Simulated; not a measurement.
Write the native input for the program that does the following.

```yaml
Task: single point
Functional: PBEsol
Potentials_or_basis: all-electron LAPW, scalar-relativistic
Cutoff: 303 eV (chosen from the basis error)
Basis_error_allowed: 0.001 eV/atom
k_mesh: 10 × 7 × 6
Occupations: fermi-dirac, width 0.05 eV
Spin: collinear spin, ferromagnetic start
Starting_moments: "[1.0, 1.0, 1.0, 1.0] μB"
```

Crystal: TiNi.

```
Ni Ti
1.0
     2.79989    0.00000    0.00000
    -0.00131    4.17109    0.00000
    -0.45186   -0.00906    4.64906
Ni Ti
2 2
Cartesian
  0.0093 1.0290 0.8243
  2.3887 3.0974 3.8047
  1.5027 3.1264 1.3421
  0.8912 0.9964 3.3445
```

The cell is a database's computed one.

The cell isn't the ideal one: atoms moved at random, drawn with an rms of 0.05 Å.

These files were run (other wordings do the same):

input.yaml

```yaml
crystal:
  lattice:
    - [2.799886, 0.0, 0.0]
    - [-0.001309, 4.1710899291, 0.0]
    - [-0.451859, -0.0090649934, 4.6490631623]
  atoms:
    - { symbol: Ni, position: [0.032044, 0.247089, 0.177301], spin: 1.0 }
    - { symbol: Ni, position: [0.985562, 0.744371, 0.818386], spin: 1.0 }
    - { symbol: Ti, position: [0.583632, 0.750158, 0.288683], spin: 1.0 }
    - { symbol: Ti, position: [0.434512, 0.240454, 0.719389], spin: 1.0 }
kpoints:
  mp_grid: { grid: [10, 7, 6] }
scf:
  occupations: { method: fermi_dirac, width: 0.05 }
hamiltonian:
  xc: pbesol
  pseudopotentials: { kind: all_electron, lapw: { basis_error: 0.001 } }
magnetization:
  spin_polarized: true
output:
  forces: true
  stress: true
  eigenvalues: true
  populations: true
```

Potentials or basis: all-electron LAPW, scalar-relativistic.

Command:

```bash
$ dft run input.yaml --threads 4 --pin off --max-ram 12288MiB --backend cpu --events-out ev --progress --plain --runs-dir out
```

Results of the run:

* Pressure: -6.0 GPa
* Largest force: 0.296 eV/Å
* Band gap on the k mesh: none (metal or under the smearing width)
* Net moment: 0.00 μB per cell
* Absolute moment: 0.00 μB per cell

Caveat: the starting moments weren't kept.

It took 4.8 min on 4 threads of Arm Neoverse V1, with other jobs on the host, peak memory 2 GiB.
